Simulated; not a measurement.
# ZrO2 (Pca2_1): further runs

One crystal, ZrO2, is run at these levels: PBE, revPBE, BLYP, r2SCAN; tasks: band structure.

Everything below comes from runs of the program. Logs are shortened: lines on timing, memory, paths and dates and some standing lists are left out, and cuts for length are marked.

**1. The structure**

The structure is orthorhombic, space group Pca2_1 (No. 29). Conventional cell: a = 5.260 Å, b = 5.068 Å, c = 5.077 Å, α = 90.00°, β = 90.00°, γ = 90.00°. Zr (site symmetry 1) is surrounded by 7 O at 2.05 to 2.26 Å. O (site symmetry 1) has 4 Zr at 2.11 to 2.26 Å as nearest neighbours. O (site symmetry 1) has 3 Zr at 2.05 to 2.15 Å as nearest neighbours.

Measurements of this composition are mostly on another form, of space group No. 14.

**2. Band structure, PBE**

The input, input.yaml:

```yaml
crystal:
  lattice:
    - [5.26, 0.0, 0.0]
    - [0.0, 5.068, 0.0]
    - [0.0, 0.0, 5.077]
  atoms:
    - { symbol: Zr, position: [0.53, 0.733, 0.25] }
    - { symbol: Zr, position: [0.47, 0.267, 0.75] }
    - { symbol: Zr, position: [0.03, 0.267, 0.25] }
    - { symbol: Zr, position: [0.97, 0.733, 0.75] }
    - { symbol: O, position: [0.729, 0.463, 0.5] }
    - { symbol: O, position: [0.271, 0.537, 0.0] }
    - { symbol: O, position: [0.229, 0.537, 0.5] }
    - { symbol: O, position: [0.771, 0.463, 0.0] }
    - { symbol: O, position: [0.861, 0.932, 0.394] }
    - { symbol: O, position: [0.139, 0.068, 0.894] }
    - { symbol: O, position: [0.361, 0.068, 0.394] }
    - { symbol: O, position: [0.639, 0.932, 0.894] }
hamiltonian:
  xc: pbe
  pseudopotentials: { kind: paw }
kpoints:
  mp_grid: { grid: [5, 5, 5] }
  band_path:
    path:
      - [[0.0, 0.0, 0.0], [0.0, 0.5, 0.0], [0.0, 0.5, 0.5], [0.0, 0.0, 0.5], [0.0, 0.0, 0.0], [0.5, 0.0, 0.0], [0.5, 0.5, 0.0], [0.5, 0.5, 0.5], [0.5, 0.0, 0.5], [0.5, 0.0, 0.0]]
      - [[0.0, 0.0, 0.5], [0.5, 0.0, 0.5]]
      - [[0.5, 0.5, 0.0], [0.0, 0.5, 0.0]]
      - [[0.0, 0.5, 0.5], [0.5, 0.5, 0.5]]
    npoints: 10
scf:
  occupations: { method: fermi_dirac, width: 0.05 }
  n_extra_bands: 30
output:
  forces: true
  stress: true
  eigenvalues: true
  fatbands: false
  write_density: true
  write_potential: true
  elf: true
  volumetric_format: npy
```

Potentials or basis: built-in PAW.

Command:

```bash
$ dft run input.yaml --threads 4 --pin off --max-ram 11264MiB --backend cpu --events-out ev --progress --plain --runs-dir out
```

Log:

```text
Warning: RAYON_NUM_THREADS=4 ignored (pool sized by the plan → 4); use --threads N
scf.n_extra_bands = 30 over 48 filled bands (N_el = 96.0): the run solves 78 bands
Engine: dft, aarch64-unknown-linux-gnu
Pseudopotentials: kind: paw
Pseudopotential: Zr, paw, valence charge 12, recommended cutoff 420 eV (normal), Zr.paw
Pseudopotential: O, paw, valence charge 6, recommended cutoff 420 eV (normal), O.paw
Functional definition: PBE
  parameter kappa = 0.804
  parameter beta = 0.06672455060314922
  exchange = pbe_x(kappa = kappa, mu = beta*pi^2/3)
  correlation = pbe_c(beta = beta)
Crystal: 12 atoms, lattice volume = 135.341 Å³
Basis set: ecut = 420 eV, 2629 PW (Γ), exchange–correlation on 72×72×72 points (8 copies of the dense FFT grid, shifted against one another)
Bands: 78, of which v1, the nominal top of the filled ones, is band 48 counted from 1 (47 counted from 0)
Symmetry: 4 space group operations
Space group: Pca21 (ITA 29), of the structure as read, at distance tolerance 5.1e-5 Å
k-points: 27 of 125 (time reversal used)
Non-local potential: Zr, projectors of the file, l = 0: 3, l = 1: 2, l = 2: 2, l = 3: 2
Non-local potential: O, projectors of the file, l = 0: 2, l = 1: 2, l = 2: 1
PAW form: soft (Blöchl's): semilocal exchange-correlation on the pseudo side does not see the compensation charge
PAW one-centre angular grid: Zr, 590 points (default); XC on 64 Gauss nodes
PAW one-centre angular grid: O, 110 points (default); XC on 64 Gauss nodes
Initial density: superposition of atomic densities (neutral atoms: chi_scale 0, normalization atom), corrected by the library's trained network
Initial wavefunctions: pseudopotential atomic-orbital guess
[... 20 lines left out ...]
  E_local      = -4732.644343  (includes V_loc(G=0)·N_el)
  E_nonlocal   = 685.914667
  E_hartree    = 1564.950859
  E_xc         = -1248.128004
  E_vxc        = -1531.631033  (∫ρ·V_xc dr)
  E_paw        = -13076.177705  (= ΣΔE_a)
  E_vpaw       = -600.756099  (= ΣTr[D̂ρ^β])
  E_aug_tail   = 0.019881  (compensation charges beyond the density's cutoff)
  E_ewald      = -7243.274588
  E_smearing   = -0.000000  (= −TS)
  E_closure    = 0.000000  (closes the sum)
  Σ components = -21295.761598   (vs F -21295.761598, Δ=0.00e0)
--- Forces (eV/Å), atoms counted from 1 ---
  atom   1  Zr     0.00428234     0.18065792     0.15154396
  atom   2  Zr    -0.00428234    -0.18065792     0.15154396
  atom   3  Zr     0.00428234    -0.18065792     0.15154396
  atom   4  Zr    -0.00428234     0.18065792     0.15154396
  atom   5  O      0.07483558    -0.00076684    -0.11857993
  atom   6  O     -0.07483558     0.00076684    -0.11857993
  atom   7  O      0.07483558     0.00076684    -0.11857993
  atom   8  O     -0.07483558    -0.00076684    -0.11857993
  atom   9  O      0.19084951     0.12610130    -0.03296121
  atom  10  O     -0.19084951    -0.12610130    -0.03296121
  atom  11  O      0.19084951    -0.12610130    -0.03296121
  atom  12  O     -0.19084951     0.12610130    -0.03296121
  max |Σ_I F_I| component: 1.13e-5 eV/Å
--- Stress (GPa, compression-positive) ---
        6.696630       0.000000       0.000000
        0.000000       5.376831       0.000000
        0.000000       0.000000       6.462683
  P = ⅓ Tr σ = 6.1787 GPa (61.787 kbar)
--- Band table (eV; the first three rows and the last of 27) ---
  k-point 0: bands = ["-36.3172", "-36.2550", "-36.2538", "-36.2499", "-14.9393", "-14.9305", "-14.9157", "-14.4939", "-14.4193", "-14.3970", "-14.3808", "-14.3605", "-14.3370", "-14.2095", "-14.1926", "-14.1813", "-6.4863", "-5.3830", "-5.2484", "-5.2323", "-4.4482", "-4.4431", "-4.4041", "-4.2124", "6.0474", "6.1643", "6.2772", "6.6286", "6.8168", "6.8640", "8.2872", "8.2955", "8.3936", "8.5092", "8.8116", "8.9275", "9.2596", "9.2631", "9.3881", "9.7431", "9.9090", "10.0639", "10.1767", "10.3534", "10.5008", "10.9906", "11.1509", "11.2907", "15.6849", "15.7233", "15.9244", "16.2309", "16.2615", "16.4693", "16.7172", "16.9998", "17.2028", "17.5901", "17.6150", "17.7603", "17.9447", "17.9633", "18.5920", "19.0214", "19.2590", "19.9425", "20.6064", "20.6121", "20.7364", "23.6783", "24.4538", "24.4820", "24.6313", "24.9408", "25.3160", "25.9350", "25.9923", "26.0363"]
  k-point 1: bands = ["-36.3108", "-36.2564", "-36.2549", "-36.2539", "-14.8853", "-14.8843", "-14.8833", "-14.5477", "-14.4300", "-14.4095", "-14.4003", "-14.3619", "-14.3142", "-14.2441", "-14.2254", "-14.2081", "-6.3104", "-5.3593", "-5.2503", "-5.2011", "-4.5723", "-4.4458", "-4.4114", "-4.2865", "6.1785", "6.2292", "6.4556", "6.7194", "6.9078", "7.2527", "8.0019", "8.0930", "8.2872", "8.4761", "8.5781", "9.0209", "9.0647", "9.1949", "9.2973", "9.7708", "9.9273", "10.0191", "10.2125", "10.3933", "10.4001", "10.9441", "11.0948", "11.1968", "15.5236", "15.6850", "15.8768", "16.1235", "16.4223", "16.5749", "16.7098", "16.7538", "17.4075", "17.7828", "17.7900", "17.8266", "18.0349", "18.1953", "18.7820", "19.0012", "19.3120", "20.0179", "20.4729", "20.5028", "20.6073", "23.0267", "23.6024", "24.4266", "24.8659", "25.1987", "25.2585", "25.8389", "26.2799", "26.6448"]
  k-point 2: bands = ["-36.2940", "-36.2732", "-36.2545", "-36.2542", "-14.7939", "-14.7718", "-14.7509", "-14.6695", "-14.5397", "-14.4719", "-14.3877", "-14.3820", "-14.2964", "-14.2804", "-14.2641", "-14.2444", "-5.8615", "-5.3636", "-5.3073", "-5.2656", "-4.6624", "-4.4765", "-4.4396", "-4.4272", "6.3031", "6.5368", "6.9887", "7.0610", "7.3820", "7.5095", "7.5862", "7.6097", "7.7625", "8.4572", "8.5188", "8.7089", "9.0149", "9.2361", "9.3453", "9.3534", "9.3689", "9.8490", "10.3375", "10.4355", "10.7875", "10.9412", "11.0216", "11.0591", "15.3208", "15.4824", "15.7536", "15.9163", "16.6836", "16.6982", "16.7189", "16.8088", "17.7083", "17.7954", "17.8950", "17.9058", "18.2118", "18.3638", "19.2045", "19.4260", "19.7122", "20.1835", "20.2411", "20.2430", "20.3153", "21.3501", "23.6849", "24.0342", "25.3099", "25.3479", "25.3527", "25.5253", "26.7726", "27.2422"]
  k-point 26: bands = ["-36.2761", "-36.2701", "-36.2658", "-36.2635", "-14.9057", "-14.8877", "-14.8660", "-14.8340", "-14.3672", "-14.3414", "-14.3126", "-14.2959", "-14.2734", "-14.2595", "-14.2445", "-14.2337", "-5.6788", "-5.5690", "-5.5011", "-5.4756", "-4.4738", "-4.4150", "-4.3966", "-4.3188", "6.9079", "7.0953", "7.1497", "7.1953", "7.3043", "7.3684", "7.4797", "7.5955", "8.3015", "8.5331", "8.6872", "8.7491", "9.0060", "9.1164", "9.2779", "9.5105", "9.6760", "9.7799", "9.8077", "10.0057", "10.2711", "10.4832", "10.5292", "10.6950", "15.2059", "15.4535", "15.4749", "15.7092", "16.2246", "16.3635", "16.4791", "16.6663", "17.1363", "17.4079", "17.4981", "17.8042", "18.8486", "19.0404", "19.0761", "19.3245", "20.1556", "20.3945", "20.4805", "20.5496", "21.8651", "22.4119", "22.5517", "22.6581", "24.5591", "24.8711", "24.9924", "25.2509", "28.2013", "28.3848"]
```

It took 32 s on 4 threads of Arm Neoverse V2, shared host; peak memory 1 GiB.

What came out:

```yaml
Free_energy: -21295.7616 eV
Pressure: 6.2 GPa
Largest_force: 0.236 eV/Å
Band_gap_on_the_k_mesh: 3.89 eV, indirect (least direct gap 4.08 eV)
Band_gap_along_the_path: 3.88 eV, indirect (least direct gap 4.00 eV)
```

Forces on the atoms (eV/Å):
```
Zr   0.004  0.181  0.152
Zr  -0.004 -0.181  0.152
Zr   0.004 -0.181  0.152
Zr  -0.004  0.181  0.152
O    0.075 -0.001 -0.119
O   -0.075  0.001 -0.119
O    0.075  0.001 -0.119
O   -0.075 -0.001 -0.119
O    0.191  0.126 -0.033
O   -0.191 -0.126 -0.033
O    0.191 -0.126 -0.033
O   -0.191  0.126 -0.033
```

Stress tensor (GPa, compression positive):
```
6.70 0.00 0.00
0.00 5.38 0.00
0.00 0.00 6.46
```

Levels at the corners of the path, in eV from the valence-band top:
```tsv
point	band 45	band 46	band 47	band 48	band 49	band 50	band 51	band 52
Γ	-0.79	-0.30	-0.14	0.00	4.39	4.43	4.63	4.94
X	-0.76	-0.42	-0.18	-0.13	3.88	4.32	4.44	4.92
S	-0.96	-0.96	-0.38	-0.38	3.98	3.98	4.27	4.27
Y	-0.39	-0.39	-0.27	-0.27	4.06	4.06	4.53	4.53
Γ	-0.79	-0.30	-0.14	0.00	4.39	4.43	4.63	4.94
Z	-0.68	-0.68	-0.44	-0.44	4.56	4.56	4.93	4.93
U	-0.75	-0.75	-0.50	-0.50	4.22	4.22	4.46	4.46
R	-0.84	-0.84	-0.84	-0.84	4.08	4.08	4.08	4.08
T	-0.72	-0.72	-0.72	-0.72	4.51	4.51	4.51	4.51
Z	-0.68	-0.68	-0.44	-0.44	4.56	4.56	4.93	4.93
Y	-0.39	-0.39	-0.27	-0.27	4.06	4.06	4.53	4.53
T	-0.72	-0.72	-0.72	-0.72	4.51	4.51	4.51	4.51
U	-0.75	-0.75	-0.50	-0.50	4.22	4.22	4.46	4.46
X	-0.76	-0.42	-0.18	-0.13	3.88	4.32	4.44	4.92
S	-0.96	-0.96	-0.38	-0.38	3.98	3.98	4.27	4.27
R	-0.84	-0.84	-0.84	-0.84	4.08	4.08	4.08	4.08
```

Caveat: the pressure holds a Pulay correction of +0.7 GPa for the finite cutoff.

(Part 1 of 3 ends here.)
